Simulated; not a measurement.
Crystal: MnIr.

```
Ir Mn
1.0
     1.32460    0.76476    4.23986
    -1.32460    0.76476    4.23986
     0.00000   -1.52951    4.23986
Ir Mn
1 1
Direct
  0.00000 0.00000 0.00000
  0.50000 0.50000 0.50000
```

The cell comes from a database or a generator and needn't be the stable form of this composition.

Alike in all runs: program unnamed; functional PBEsol; potentials or basis built-in PAW; cutoff 420 eV (not typed: the program's choice for these potentials); k mesh 12 × 12 × 12; occupations fermi-dirac, width 0.05 eV.

Starts and where they ended:

```csv
start,free energy over the lowest (meV/atom),net moment (μB),site or absolute moments (μB),gap
"collinear spin, antiferromagnetic start of up to 4 μB",0.0,-1.19,Ir +0.06; Mn -1.23,none (metal or under the smearing width)
no spin polarisation,14.2,-,-,none (metal or under the smearing width)
"collinear spin, ferromagnetic start of up to 4 μB",0.0,1.19,Ir -0.06; Mn +1.23,none (metal or under the smearing width)
"collinear spin, ferrimagnetic start of up to 2 μB",0.0,-1.19,Ir +0.06; Mn -1.23,none (metal or under the smearing width)
"collinear spin, random start of up to 1.9 μB",0.0,1.19,Ir -0.06; Mn +1.23,none (metal or under the smearing width)
"collinear spin, ferromagnetic start of up to 5.5 μB",0.0,1.19,Ir -0.06; Mn +1.23,none (metal or under the smearing width)
```

Allowing spin polarisation gains 14 meV/atom. A still lower state may exist.

Caveats: the moment fell far below its start of 4 μB, so a state of higher moment may lie lower in energy (some runs); the moment fell far below its start of 5.5 μB, so a state of higher moment may lie lower in energy (some runs).

Cost: 6 timed runs behind this (PBEsol single point; inputs of 2 atoms) took 9.6 to 50 s of wall time each (median 38 s), on 2 threads of Intel Xeon at 2.5 GHz (Skylake/Cascade Lake). Launch command: `dft run input.yaml --threads 2 --pin off --max-ram 5632MiB --backend cpu --events-out ev --progress --plain --runs-dir out`. The hosts were shared, and the program was a development build.
